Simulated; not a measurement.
Debugging cell relaxations under several functionals of CdTe, space group Cmcm (Python API).

The script, `cdte_lattice.py`:
```python
import dft as az
import numpy as np

def edges_and_angles(cell):
    cell = np.asarray(cell)
    a, b, c = np.linalg.norm(cell, axis=1)
    cosines = cell[1] @ cell[2] / (b * c), cell[0] @ cell[2] / (a * c), cell[0] @ cell[1] / (a * b)
    return (a, b, c, *np.degrees(np.arccos(cosines)))


def main() -> None:
    system = (
        az.Lattice.from_parameters(4.355756, 4.355756, 6.090652, alpha=90.0, beta=90.0, gamma=90.54539)
        .atom("Cd", (0.27703, 0.72297, 0.75))
        .atom("Cd", (0.72297, 0.27703, 0.25))
        .atom("Te", (0.766137, 0.233863, 0.75))
        .atom("Te", (0.233863, 0.766137, 0.25))
    )

    job = (
        system.calculation()
        .kpoints(6, 6, 4)
        .scf(tolerance=1e-10)
        .basis(470)
        .occupations("fixed")
        .relax(cell=True)
    )

    levels = [("pbesol", "d3bj"), ("pbesol", "none"), ("lda", "none")]
    print("level            a       b       c    alpha   beta  gamma  V/atom  steps")
    for name, dispersion in levels:
        seen = []
        run = job.functional(name, dispersion=dispersion).session().plan()
        result = run.execute(on_event=lambda e: seen.append(e) if e["event"] == "relax_step" else None)
        cell = result.lattice.cell_ang
        label = name if dispersion == "none" else f"{name}+{dispersion}"
        print("{:13s} {:7.4f} {:7.4f} {:7.4f} {:6.2f} {:6.2f} {:6.2f}".format(label, *edges_and_angles(cell)), f"{abs(np.linalg.det(cell)) / len(result.lattice.sites):7.3f} {len(seen):5d}")


if __name__ == "__main__":
    main()
```

```console
$ python cdte_lattice.py
level            a       b       c    alpha   beta  gamma  V/atom  steps
RunWarning: iter 1: σ=0 fill of 36 bands saw a band overlap (occupied 9.7647 eV > unoccupied 8.3822 eV) — on an unconverged iterate often a transient of an unconverged empty band; one that stands at the close is told there (band_overlap_at_count); if the run fails to converge, the spectrum is likely genuinely metallic at σ=0 — use a smearing of finite width or the tetrahedron method (which not every kind of run takes: see the entry of scf.occupations.method in the input reference), with at [...]
RunWarning: the bands overlap at the fill by count (36 filled at each k-point of a channel): the highest filled level, 11.563705 eV at k-index 6, stands 1.4437 eV over the lowest empty one, 10.120020 eV at k-index 36, so that a fill of the lowest levels lies lower and no gap is reported. A metal, or a carrier in a host's bands, wants a smearing of finite width or the tetrahedron method (`scf.occupations.method`). A defect's level that its images broaden is meant whole, and this fill is then the [...]
pbesol+d3bj    4.2108  4.2108  5.8406  90.00  90.00  90.54  25.888     6
pbesol         4.2677  4.2677  5.9505  90.00  90.00  90.31  27.094     8
lda            4.2203  4.2203  5.8829  90.00  90.00  90.32  26.194     8
```
(Warnings from the package without file and line, shortened, repeats left out.)

No error stopped it. What is wrong with the input all the same?

The fault: fixed occupations, though the bands overlap at this level of theory. The correction:

Script `cdte_lattice.py`:
```python
import dft as az
import numpy as np

def edges_and_angles(cell):
    cell = np.asarray(cell)
    a, b, c = np.linalg.norm(cell, axis=1)
    cosines = cell[1] @ cell[2] / (b * c), cell[0] @ cell[2] / (a * c), cell[0] @ cell[1] / (a * b)
    return (a, b, c, *np.degrees(np.arccos(cosines)))


def main() -> None:
    system = (
        az.Lattice.from_parameters(4.355756, 4.355756, 6.090652, alpha=90.0, beta=90.0, gamma=90.54539)
        .atom("Cd", (0.27703, 0.72297, 0.75))
        .atom("Cd", (0.72297, 0.27703, 0.25))
        .atom("Te", (0.766137, 0.233863, 0.75))
        .atom("Te", (0.233863, 0.766137, 0.25))
    )

    job = (
        system.calculation()
        .kpoints(6, 6, 4)
        .scf(tolerance=1e-10)
        .basis(470)
        .occupations("fermi_dirac", width=0.1)
        .relax(cell=True)
    )

    levels = [("pbesol", "d3bj"), ("pbesol", "none"), ("lda", "none")]
    print("level            a       b       c    alpha   beta  gamma  V/atom  steps")
    for name, dispersion in levels:
        seen = []
        run = job.functional(name, dispersion=dispersion).session().plan()
        result = run.execute(on_event=lambda e: seen.append(e) if e["event"] == "relax_step" else None)
        cell = result.lattice.cell_ang
        label = name if dispersion == "none" else f"{name}+{dispersion}"
        print("{:13s} {:7.4f} {:7.4f} {:7.4f} {:6.2f} {:6.2f} {:6.2f}".format(label, *edges_and_angles(cell)), f"{abs(np.linalg.det(cell)) / len(result.lattice.sites):7.3f} {len(seen):5d}")


if __name__ == "__main__":
    main()
```

After the fix:

```console
$ python cdte_lattice.py
level            a       b       c    alpha   beta  gamma  V/atom  steps
pbesol+d3bj    4.1833  4.1833  5.9123  90.00  90.00  89.98  25.866     8
pbesol         4.2454  4.2454  5.9968  90.00  90.00  90.00  27.021     8
lda            4.1982  4.1982  5.9261  90.00  90.00  89.99  26.112     8
```

Dispersion corrections can be off by several per cent in the lattices of metals, and by several GPa in the pressure at a fixed cell. The mesh is modest for a metal, so energies can be off by several to tens of meV an atom and pressures by half a GPa or more; differences at equal mesh fare better. Edges and angles are those of the cell as typed, here a primitive one, not of the conventional cell. The cell relaxed to the group Fm-3m; tensors and edges are in the axes of the typed cell. The structure comes from a database of computed cells and needn't be a stable or known phase. Hardware and time: 5.3 min on 1 thread of Arm Neoverse V1, on a shared host, peak memory 0.56 GiB.
